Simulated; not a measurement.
## Strain and the gap of Cs2O (R-3m)

A 3-atom cell of Cs2O started from a crystallographic database, relaxed with r2SCAN in a plane-wave code. Space group R-3m (No. 166), trigonal; a = 4.188 Å, c = 20.270 Å in the conventional setting, 34.21 Å³ an atom. Around Cs lie 3 O at 2.85 Å; around O lie 6 Cs at 2.85 Å.

The axes x, y and z are those of this cell:
```
CELL_PARAMETERS angstrom
2.09383 1.20887 6.75678
-2.09383 1.20887 6.75678
0.00000 -2.41774 6.75678
ATOMIC_POSITIONS crystal
Cs 0.25884 0.25884 0.25884
Cs 0.74116 0.74116 0.74116
O 0.00000 0.00000 0.00000
```

Unstrained: PBE gives an indirect gap of 0.980 eV, from L to Γ; the least direct gap is 1.524 eV at Γ. The r2SCAN gap is indirect, 1.316 eV (L to Γ), below the direct gap of 1.877 eV at Γ. HSE06 gives an indirect gap of 1.927 eV, from L to Γ; the least direct gap is 2.536 eV at Γ. Meshes: PBE 8×8×8, r2SCAN 8×8×8, HSE06 6×6×6. Strains are changes of length per length, and xy shears are angles. After each strain the atoms were relaxed again with r2SCAN in this cell and within any symmetry left, so distortions that break it or need a larger cell weren't tested; points keep the names that they have in the unstrained zone. Calculated for a static, non-magnetic cell.

Changes of the least gap in eV (an overlap counts as a negative gap):
```
                                      strain  volume change (%)  space group     PBE  r2SCAN   HSE06  energy rise, r2SCAN (meV/atom)
                    uniaxial -4.56 % along x               -4.6         C2/m  +0.180  +0.208  +0.199                             6.0
                    uniaxial -0.92 % along z               -0.9         R-3m  +0.038  +0.046  +0.047                             0.1
xy shear, engineering strain (angle) +4.59 %               -0.1          P-1  -0.001  -0.001  +0.002                             1.7
          biaxial +5.68 % in x and y, z held              +11.7         R-3m  -0.333  -0.383  -0.360                            18.5
```

Uniaxial -4.56 % along x, other directions held. HSE06: the gap goes from 1.927 to 2.126 eV (+0.199 eV). Stress change with r2SCAN, compression positive: xx +1.32, yy +0.41, zz +0.25 GPa.

Uniaxial -0.92 % along z, other directions held. HSE06: the gap goes from 1.927 to 1.974 eV (+0.047 eV). Stress change with r2SCAN, compression positive: xx +0.04, yy +0.04, zz +0.07 GPa.

Xy shear, engineering strain (angle) +4.59 %. HSE06: the gap goes from 1.927 to 1.929 eV (+0.002 eV). Stress change with r2SCAN, compression positive: xx 0.00, yy +0.06, zz +0.01, xy -0.34, xz +0.03 GPa.

Biaxial +5.68 % in x and y, z held. HSE06: the gap goes from 1.927 to 1.567 eV (-0.360 eV). Stress change with r2SCAN, compression positive: xx -1.35, yy -1.35, zz -0.31 GPa.

The runs are scalar-relativistic, without spin-orbit coupling.

Wall-clock times with 3 atoms in the input: PBE single point (5 runs), 2.5 to 11 s each; r2SCAN single point (5 runs), 6.2 to 22 s each; HSE06 single point (5 runs), 2.6 to 6 min each. They ran on 4 threads of Arm Neoverse V1. Launch command: `dft run input.yaml --threads 4 --pin off --max-ram 4608MiB --backend cpu --events-out ev --progress --plain --runs-dir out`. This isn't a like-for-like benchmark. The hosts were shared, and the program was a development build.
